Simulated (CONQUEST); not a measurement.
# HgS (Fm-3m) in CONQUEST: reference runs

Aim: a first look at HgS with PBEsol, on the cell as given, then over a range of volumes.

Everything below comes from runs of CONQUEST 1.3. Logs are shortened: lines on timing, memory, paths and dates and some standing lists are left out, and cuts for length are marked.

## 1. The structure

The structure is cubic, space group Fm-3m (No. 225). Conventional cell: a = 5.582 Å, b = 5.582 Å, c = 5.582 Å, α = 90.00°, β = 90.00°, γ = 90.00°. Around Hg (site symmetry m-3m) lie 6 S at 2.79 Å. Around S (site symmetry m-3m) lie 6 Hg at 2.79 Å.

Measurements of this composition are mostly on another form, of space group No. 152.

## 2. Single point, PBEsol

Contents of Conquest_input:

```
IO.Title HgS
IO.Coordinates coords.dat
IO.FractionalAtomicCoords T
IO.Iprint 2
IO.Iprint_init 1
General.NumberOfSpecies 2
General.PseudopotentialType hamann
AtomMove.TypeOfRun static
AtomMove.FullStress T
Grid.GridCutoff 120
DM.SolutionMethod diagon
Diag.MPMesh T
Diag.GammaCentred T
Diag.MPMeshX 7
Diag.MPMeshY 7
Diag.MPMeshZ 5
Diag.kT 0.00183747
minE.SCTolerance 1e-6
SC.MaxIters 100
IO.AtomChargeOutput T
IO.DumpChargeDensity T
IO.DumpESPot T
%block ChemicalSpeciesLabel
1 200.590 Hg
2 32.070 S
%endblock
```

Contents of coords.dat:

```
    7.4582533614     0.0000000000     0.0000000000
    0.0000000000     7.4582533614     0.0000000000
    0.0000000000     0.0000000000    10.5475630564
4
  0.0000000000   0.0000000000   0.0000000000 1 T T T
  0.5000000000   0.5000000000   0.5000000000 1 T T T
  0.0000000000   0.0000000000   0.5000000000 2 T T T
  0.5000000000   0.5000000000   0.0000000000 2 T T T
```

Potentials or basis: PseudoDojo NC PBEsol, DZP, grid cutoff 120 Ha.

Started as:

```
$ OMP_NUM_THREADS=1 Conquest
```

The program printed:

```text
Simulation cell dimensions:     7.4583 a0 x     7.4583 a0 x    10.5476 a0

      Atomic coordinates (a0)
         Atom         X         Y         Z  Species
            1    0.0000    0.0000    0.0000        1
            2    3.7291    3.7291    5.2738        1
            3    0.0000    0.0000    5.2738        2
            4    3.7291    3.7291    0.0000        2

         Monkhorst-Pack mesh:   7 x   7 x   5 gamma-centred
        This calculation includes non-local pseudopotentials,
         with a maximum core radius of      6.54087044

    Job title: HgS
    Job to be run: static calculation

[... 5 lines left out ...]
      Using Fermi-Dirac smearing

    Integration grid size:     40 x   40 x   60

    Integration grid spacing:  0.186 a0 x 0.186 a0 x 0.176 a0

    Number of species:  2
    --------------------------------------------------------
    |   #  mass (au)  Charge (e)  SF Rad (a0)  NSF  Label  |
    --------------------------------------------------------
    |   1    200.590      20.000        6.899   19  Hg     |
    |   2     32.070       6.000        6.340   13  S      |
    --------------------------------------------------------
          SCF tolerance:                 0.00000100
          SCF iterations:               100

    LibXC version:  6. 2. 2
    Using the GGA functional Perdew, Burke & Ernzerhof SOL
    Using the GGA functional Perdew, Burke & Ernzerhof SOL

           radial cut-off to be used is taken to be max PAO cut-off radius for this species:    6.540870

           greatest ang. mom. for making density from PAOs:  2

           radial cut-off to be used is taken to be max PAO cut-off radius for this species:    6.083497

           greatest ang. mom. for making density from PAOs:  2
    Minimum blocs/proc is     1500. Maximum blocs/proc is     1500
    set_atom_dens: In set_atomic_density, electrons :      52.000000000000
 matrix_size & matrix_size_padH =           64          64

    Screened ion int: energy:    -281.050470976630 Ha

    new_SC_potl: Starting.  Tolerance:  0.10000E-05

    PulayMixSC: Starting Pulay mixing, A_up =  0.500 A_dn =  0.500
    PulayMixSC: Spin non-polarised calculation.
          Harris-Foulkes Energy            :      -355.140869198919347 Ha
          GroundState Energy (E-(1/2)TS)   :      -355.141122696796003 Ha
          Free Energy (E-TS)               :      -355.141376194672659 Ha
          DFT Total Energy                 :      -355.052254307011253 Ha
          Total number of electrons        :        52.000000000000284
    PulayMixSC: Pulay iteration     1 residual:              0.18498E-02
          Harris-Foulkes Energy            :      -355.111854580114255 Ha
          GroundState Energy (E-(1/2)TS)   :      -355.112156647084873 Ha
          Free Energy (E-TS)               :      -355.112458714055492 Ha
          DFT Total Energy                 :      -355.098780469764506 Ha
          Total number of electrons        :        52.000022687936827
    PulayMixSC: Pulay iteration     2 residual:              0.97642E-03
          Harris-Foulkes Energy            :      -355.106896038552634 Ha
          GroundState Energy (E-(1/2)TS)   :      -355.107270951926751 Ha
          Free Energy (E-TS)               :      -355.107645865300810 Ha
          DFT Total Energy                 :      -355.106676284497894 Ha
          Total number of electrons        :        52.000032282547302
    PulayMixSC: Pulay iteration     3 residual:              0.33311E-03
          Harris-Foulkes Energy            :      -355.106694834878908 Ha
          GroundState Energy (E-(1/2)TS)   :      -355.107070317489899 Ha
          Free Energy (E-TS)               :      -355.107445800100891 Ha
          DFT Total Energy                 :      -355.106692717395674 Ha
          Total number of electrons        :        52.000047577389076
    PulayMixSC: Pulay iteration     4 residual:              0.17961E-04
          Harris-Foulkes Energy            :      -355.106693173101974 Ha
          GroundState Energy (E-(1/2)TS)   :      -355.107068996000351 Ha
          Free Energy (E-TS)               :      -355.107444818898671 Ha
          DFT Total Energy                 :      -355.106693094313869 Ha
          Total number of electrons        :        52.000047612921300
    PulayMixSC: Pulay iteration     5 residual:              0.58404E-05
          Harris-Foulkes Energy            :      -355.106693753537684 Ha
          GroundState Energy (E-(1/2)TS)   :      -355.107069403383207 Ha
          Free Energy (E-TS)               :      -355.107445053228730 Ha
          DFT Total Energy                 :      -355.106693751364617 Ha
          Total number of electrons        :        52.000046667299564
    PulayMixSC: Pulay iteration     6 residual:              0.54079E-06
    PulayMixSC: Reached SCF tolerance of  0.54079E-06 after      6 iterations
      | Number of electrons      =        52.000047
      |* band energy as 2Tr[K.H] =       -61.163913876835686 Ha
      |  screened ion-ion energy =      -281.050470976630379 Ha
      |  Ha correction           =         1.779718040721088 Ha
      |  XC correction           =       -14.672020175224642 Ha
      | GS Energy as E-(1/2)TS   =      -355.107069403383207 Ha
      | Free Energy as E-TS      =      -355.107445053228730 Ha
      |* Harris-Foulkes energy   =      -355.106693753537684 Ha
      |* DFT total energy        =      -355.106693751364617 Ha
      |  estimated accuracy      =        -0.000000002173067 Ha

    force: Forces on atoms (Ha/a0)
    force:  Atom   X              Y              Z
    force:     1  -0.0000000000   0.0000000000  -0.0000000000
    force:     2   0.0000000000   0.0000000000   0.0000000000
    force:     3  -0.0000000000  -0.0000000000  -0.0000000000
    force:     4   0.0000000000   0.0000000000   0.0000000000

    force: Maximum force :        0.00000000(Ha/a0) on atom         2 in z direction
    force: Force Residual:        0.00000000 Ha/a0
    force: Total stress:          3.95981377     0.00000000     0.00000000 GPa
                             0.00000000     3.95981377     0.00000000
                             0.00000000     0.00000000     3.30508869
    force: Average pressure:     -3.74157207 GPa

    force: Finished force
    get_E_and_F: Change in energy during last step of electronic optimisation: -0.58044E-06

    BIBLIOGRAPHY: Please consider citing the following references in the conquest.bib file

    CONQUEST:         Bowler2002pt, Miyazaki2004, Nakata2020
    Basis:            Bowler2019
    DM:               Bowler:2006xr
    Pseudopotentials: Hamann2013, Bowler2019
    XC references from LibXC:
```

Run time: 31 s. Hardware: 1 thread of Intel Xeon 6975P-C (Granite Rapids), shared host; peak memory 0.55 GiB.

What came out:

```yaml
Free_energy: -9662.9658 eV
Pressure: -3.7 GPa
Band_gap_on_the_k_mesh: none (metal or under the smearing width)
Mulliken_charges: Hg +0.47; S -0.47 e
```

Caveat: Mulliken charges move with the basis; the box holds several primitive cells, so bands are folded and the points are those of the box's own zone; the basis of atomic orbitals isn't converged, which shifts pressures, moduli and gaps; the run breaks the cell's symmetry a little. The run has no spin-orbit coupling, so splittings on Hg are missing.

## 3. Equation of state, PBEsol, 20.43 Å³/atom (volume scaled by 0.94)

Changes to Conquest_input since step 2:

```diff
@@ -9,3 +9,5 @@
 AtomMove.FullStress T
-Grid.GridCutoff 120
+Grid.PointsAlongX 40
+Grid.PointsAlongY 40
+Grid.PointsAlongZ 60
 DM.SolutionMethod diagon
@@ -20,4 +22,2 @@
 IO.AtomChargeOutput T
-IO.DumpChargeDensity T
-IO.DumpESPot T
 %block ChemicalSpeciesLabel
```

Contents of coords.dat:

```
    7.3060013881     0.0000000000     0.0000000000
    0.0000000000     7.3060013881     0.0000000000
    0.0000000000     0.0000000000    10.3322462509
4
  0.0000000000   0.0000000000   0.0000000000 1 T T T
  0.5000000000   0.5000000000   0.5000000000 1 T T T
  0.0000000000   0.0000000000   0.5000000000 2 T T T
  0.5000000000   0.5000000000   0.0000000000 2 T T T
```

Potentials or basis: PseudoDojo NC PBEsol, DZP, grid of 40 × 40 × 60 points.

Started as:

```
$ OMP_NUM_THREADS=1 Conquest
```

It took 30 s on 1 thread of Intel Xeon 6975P-C (Granite Rapids), shared host; peak memory 0.56 GiB.

The run converged, but a check on its numbers failed (symmetry, net force, bounds or a known fault of this set-up), so they aren't taken as properties of the crystal.

Caveat: Mulliken charges move with the basis; the basis of atomic orbitals isn't converged, which shifts pressures, moduli and gaps; the run breaks the cell's symmetry a little.

## 4. Equation of state, PBEsol, 20.87 Å³/atom (volume scaled by 0.96)

Conquest_input is that of step 3.

Contents of coords.dat:

```
    7.3574537973     0.0000000000     0.0000000000
    0.0000000000     7.3574537973     0.0000000000
    0.0000000000     0.0000000000    10.4050109458
4
  0.0000000000   0.0000000000   0.0000000000 1 T T T
  0.5000000000   0.5000000000   0.5000000000 1 T T T
  0.0000000000   0.0000000000   0.5000000000 2 T T T
  0.5000000000   0.5000000000   0.0000000000 2 T T T
```

Started as:

```
$ OMP_NUM_THREADS=1 Conquest
```

Wall time 30 s (1 thread of Intel Xeon 6975P-C (Granite Rapids), shared host); peak memory 0.56 GiB.

Results (log left out):

- Free energy: -9663.0211 eV
- Pressure: -1.3 GPa
- Band gap on the k mesh: none (metal or under the smearing width)
- Mulliken charges: Hg +0.49; S -0.49 e

Caveat: Mulliken charges move with the basis; the basis of atomic orbitals isn't converged, which shifts pressures, moduli and gaps; the run breaks the cell's symmetry a little.

## 5. Equation of state, PBEsol, 21.30 Å³/atom (volume scaled by 0.98)

Conquest_input is that of step 4.

Contents of coords.dat:

```
    7.4081964615     0.0000000000     0.0000000000
    0.0000000000     7.4081964615     0.0000000000
    0.0000000000     0.0000000000    10.4767719096
4
  0.0000000000   0.0000000000   0.0000000000 1 T T T
  0.5000000000   0.5000000000   0.5000000000 1 T T T
  0.0000000000   0.0000000000   0.5000000000 2 T T T
  0.5000000000   0.5000000000   0.0000000000 2 T T T
```

Started as:

```
$ OMP_NUM_THREADS=1 Conquest
```

It took 29 s on 1 thread of Intel Xeon 6975P-C (Granite Rapids), shared host; peak memory 0.55 GiB.

It converged, with:

```
Free energy            : -9662.9998 eV
Pressure               : -2.6 GPa
Band gap on the k mesh : none (metal or under the smearing width)
Mulliken charges       : Hg +0.48; S -0.48 e
```

Caveat: Mulliken charges move with the basis; the basis of atomic orbitals isn't converged, which shifts pressures, moduli and gaps; the run breaks the cell's symmetry a little.

## 6. Equation of state, PBEsol, 21.74 Å³/atom

Conquest_input is that of step 5.

Contents of coords.dat:

```
    7.4582533614     0.0000000000     0.0000000000
    0.0000000000     7.4582533614     0.0000000000
    0.0000000000     0.0000000000    10.5475630564
4
  0.0000000000   0.0000000000   0.0000000000 1 T T T
  0.5000000000   0.5000000000   0.5000000000 1 T T T
  0.0000000000   0.0000000000   0.5000000000 2 T T T
  0.5000000000   0.5000000000   0.0000000000 2 T T T
```

Potentials or basis: PseudoDojo NC PBEsol, DZP, grid of 40 × 40 × 60 points.

Started as:

```
$ OMP_NUM_THREADS=1 Conquest
```

It took 30 s on 1 thread of Intel Xeon 6975P-C (Granite Rapids), shared host; peak memory 0.55 GiB.

Results (log left out):

- Free energy: -9662.9658 eV
- Pressure: -3.7 GPa
- Band gap on the k mesh: none (metal or under the smearing width)
- Mulliken charges: Hg +0.47; S -0.47 e

Caveat: Mulliken charges move with the basis; the basis of atomic orbitals isn't converged, which shifts pressures, moduli and gaps; the run breaks the cell's symmetry a little.

## 7. Equation of state, PBEsol, 22.17 Å³/atom (volume scaled by 1.02)

Conquest_input is that of step 6.

Contents of coords.dat:

```
    7.5076472073     0.0000000000     0.0000000000
    0.0000000000     7.5076472073     0.0000000000
    0.0000000000     0.0000000000    10.6174165031
4
  0.0000000000   0.0000000000   0.0000000000 1 T T T
  0.5000000000   0.5000000000   0.5000000000 1 T T T
  0.0000000000   0.0000000000   0.5000000000 2 T T T
  0.5000000000   0.5000000000   0.0000000000 2 T T T
```

Started as:

```
$ OMP_NUM_THREADS=1 Conquest
```

It took 28 s on 1 thread of Intel Xeon 6975P-C (Granite Rapids), shared host; peak memory 0.52 GiB.

It converged, with:

| Property | Result |
| --- | --- |
| Free energy | -9662.9173 eV |
| Pressure | -5.0 GPa |
| Band gap on the k mesh | none (metal or under the smearing width) |
| Mulliken charges | Hg +0.46; S -0.46 e |

Caveat: Mulliken charges move with the basis; the basis of atomic orbitals isn't converged, which shifts pressures, moduli and gaps; the run breaks the cell's symmetry a little.

## 8. Equation of state, PBEsol, 22.60 Å³/atom (volume scaled by 1.04)

Conquest_input is that of step 7.

Contents of coords.dat:

```
    7.5563995291     0.0000000000     0.0000000000
    0.0000000000     7.5563995291     0.0000000000
    0.0000000000     0.0000000000    10.6863626980
4
  0.0000000000   0.0000000000   0.0000000000 1 T T T
  0.5000000000   0.5000000000   0.5000000000 1 T T T
  0.0000000000   0.0000000000   0.5000000000 2 T T T
  0.5000000000   0.5000000000   0.0000000000 2 T T T
```

Started as:

```
$ OMP_NUM_THREADS=1 Conquest
```

Run time: 27 s. Hardware: 1 thread of Intel Xeon 6975P-C (Granite Rapids), shared host; peak memory 0.52 GiB.

The run converged. Its results:

| Quantity | Value |
| --- | --- |
| Free energy | -9662.8584 eV |
| Pressure | -5.8 GPa |
| Band gap on the k mesh | none (metal or under the smearing width) |
| Mulliken charges | Hg +0.45; S -0.45 e |

Caveat: Mulliken charges move with the basis; the basis of atomic orbitals isn't converged, which shifts pressures, moduli and gaps; the run breaks the cell's symmetry a little.

## 9. Equation of state, PBEsol, 23.04 Å³/atom (volume scaled by 1.06)

Conquest_input is that of step 8.

Contents of coords.dat:

```
    7.6045307602     0.0000000000     0.0000000000
    0.0000000000     7.6045307602     0.0000000000
    0.0000000000     0.0000000000    10.7544305375
4
  0.0000000000   0.0000000000   0.0000000000 1 T T T
  0.5000000000   0.5000000000   0.5000000000 1 T T T
  0.0000000000   0.0000000000   0.5000000000 2 T T T
  0.5000000000   0.5000000000   0.0000000000 2 T T T
```

Potentials or basis: PseudoDojo NC PBEsol, DZP, grid of 40 × 40 × 60 points.

Started as:

```
$ OMP_NUM_THREADS=1 Conquest
```

Run time: 28 s. Hardware: 1 thread of Intel Xeon 6975P-C (Granite Rapids), shared host; peak memory 0.51 GiB.

The run converged. Its results:

```
Free energy            : -9662.7913 eV
Pressure               : -6.6 GPa
Band gap on the k mesh : none (metal or under the smearing width)
Mulliken charges       : Hg +0.45; S -0.45 e
```

Caveat: Mulliken charges move with the basis; the basis of atomic orbitals isn't converged, which shifts pressures, moduli and gaps; the run breaks the cell's symmetry a little.

## 10. Equation of state, PBEsol

Potentials or basis: PseudoDojo NC PBEsol, DZP, grid of 40 × 40 × 60 points.

No new run: the results of the series are fitted here.

The run converged, but a check on its numbers failed (symmetry, net force, bounds or a known fault of this set-up), so they aren't taken as properties of the crystal.

Caveat: the minimum lies near or beyond the end of the volumes run; the DZP basis gives volumes some 2 % larger than converged bases do, and moduli off by several per cent; the basis of atomic orbitals isn't converged, which shifts pressures, moduli and gaps.
